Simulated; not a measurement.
Runs of the program on Fe2B. It takes space group I4/mcm (No. 140, tetragonal). The conventional cell has a = 5.099 Å, b = 5.099 Å, c = 4.240 Å, α = 90.00°, β = 90.00°, γ = 90.00°. Fe (site symmetry m2m) is surrounded by 4 B at 2.18 Å and 3 Fe at 2.41 to 2.43 Å. B (site symmetry 422) has 2 B at 2.12 Å and 8 Fe at 2.18 Å as nearest neighbours.

| spin | k mesh | gap on the mesh (eV) | pressure (GPa) | moment (μB) | largest force (eV/Å) |
| --- | --- | --- | --- | --- | --- |
| off | 8 × 8 × 8 | none | (a) | - | 0.23 |
| collinear, ferrimagnetic start | 8 × 8 × 8 | none | -14.3 | 7.38 | 0.02 |
| collinear, ferromagnetic start | 8 × 8 × 8 | none | -14.3 | 7.38 | 0.02 |
| collinear, random start | 8 × 8 × 8 | none | -14.3 | 7.38 | 0.02 |
| non-collinear, random start | 6 × 6 × 6 | none | -13.9 | 7.48 | 0.01 |

Alike in all rows: task single point; level PBEsol; potentials or basis built-in PAW; cell as given; cutoff (eV) 420; smearing fermi-dirac 0.05 eV.

Problem. Fill in the values left out.

Solution. (a) -27.4.

Caveats: the PAW data sets come from PBE, with cores solved anew for the run's functional, which leaves a small shift of forces and pressure; the starting moments weren't kept (some runs).

A gap of «none» marks a metal or a gap under the smearing width.

Time and hardware: 5 timed runs behind this (PBEsol single point; inputs of 6 atoms) took 2 s to 1.8 min of wall time each (median 17 s), on 2 threads of Intel Xeon 6975P-C (Granite Rapids). Launch command: `dft run input.yaml --threads 2 --pin off --max-ram 5632MiB --backend cpu --events-out ev --progress --plain --runs-dir out`. The hosts were shared with other jobs. The program was a development build.
